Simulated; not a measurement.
# GdTiGe

**The experiment.** The Crystallography Open Database holds a cell as deposited of tetragonal GdTiGe (space group I4/mmm), temperature not stated (2003): a, c = 4.080, 15.450 Å, 21.43 Å³/atom.

Computed with an electronic-structure code (plane waves, PAW, 420 eV cutoff): PBE, scalar-relativistic, collinear spin, 10×10×10 k-mesh, Gaussian smearing of 0.05 eV. The datasets are the program's generated set soft_2.

```
Gd Ti Ge
1.0
    -2.03451    2.03451    7.82664
     2.03451   -2.03451    7.82664
     2.03451    2.03451   -7.82664
Gd Ti Ge
2 2 2
Direct
  0.32516 0.32516 0.00000
  0.67484 0.67484 0.00000
  0.50000 0.00000 0.50000
  0.00000 0.50000 0.50000
  0.11975 0.11975 0.00000
  0.88025 0.88025 0.00000
```

The chain of runs began from a cell as deposited in COD, expanded in volume.

Magnetic state: ferromagnetic, site spin moments Gd 7.22; Ti 0.77; Ge -0.05 μB.

The geometry was relaxed with PBE and stays fixed; the gap of the first row includes a band path, the others are on their meshes. A negative pressure means that the level wants a smaller cell.

```csv
level,k-mesh,gap (eV),P (GPa),largest spin moment (μB),f electrons (Löwdin)
PBE,10×10×10,metal,0.0,7.22,7.08
```

Q: Give the gap, the largest spin moment and the pressure for PBEsol (10×10×10).

A: Gap zero (metallic), pressure -3.6 GPa, largest spin moment 7.21 μB.

Q: And under LDA (10×10×10): gap, the largest spin moment, pressure?

A: Gap zero (metallic), pressure -6.8 GPa, largest spin moment 7.16 μB.

**Why the levels differ.**

The pressures rise from LDA over PBEsol to PBE. The gradient terms favour an uneven density and so weaken the binding; PBEsol's are smaller than PBE's, and LDA has none.

**Comparison.** The computed cell (4.069, 15.653 Å, 21.60 Å³/atom) differs from the database's by +0.8 % in volume, about +0.3 % in length. The axes miss by −0.3 %, +1.3 %, so errors cancel in the volume. PBE usually overestimates volumes by a few per cent.

No row holds spin–orbit coupling, which matters for elements this heavy.

Without a U the 4f levels of Gd lie too near the Fermi level, so their share of the states there, and what hangs on it, is overstated. The run wasn't fully tested for a lower electronic state. No antiparallel order was tried.

Pressures are a third of the stress tensor's trace.

The Gd moment of 7.22 μB and the f count of 7.08 indicate trivalent Gd with a half-filled 4f shell. The part of the moment beyond the seven 4f spins probably comes mostly from 5d states polarised by intra-atomic exchange. The largest moment hardly changes between functionals, as expected for a compact, fully polarised shell, whereas the pressure responds to the description of the bonding electrons.

Ti carries 0.77 μB parallel to Gd. This fits the usual picture of 3d–5d hybridisation: with both d shells less than half full, parallel alignment is favoured, in contrast to the antiparallel coupling of Gd to late 3d metals. The small opposite moment on Ge suggests polarisation through covalent p–d mixing. Overlapping d states in the square Ti nets make metallic behaviour natural. Whether the Ti moment is induced by Gd or would survive without it can't be decided from these runs; a counterpart with a nonmagnetic rare earth would test that.

Time and hardware: 3 of the runs behind this (inputs of 6 atoms) took 81 s to 4 min of wall time each, on 4 threads of Arm Neoverse N1. For example: PBEsol single point, 81 s; LDA single point, 1.7 min. Launch command: `dft run input.yaml --threads 4 --pin off --max-ram 8192MiB --backend cpu --events-out ev --progress --plain --runs-dir out`. This isn't a like-for-like benchmark. The hosts were shared, so the times are rough. The program was a development build.
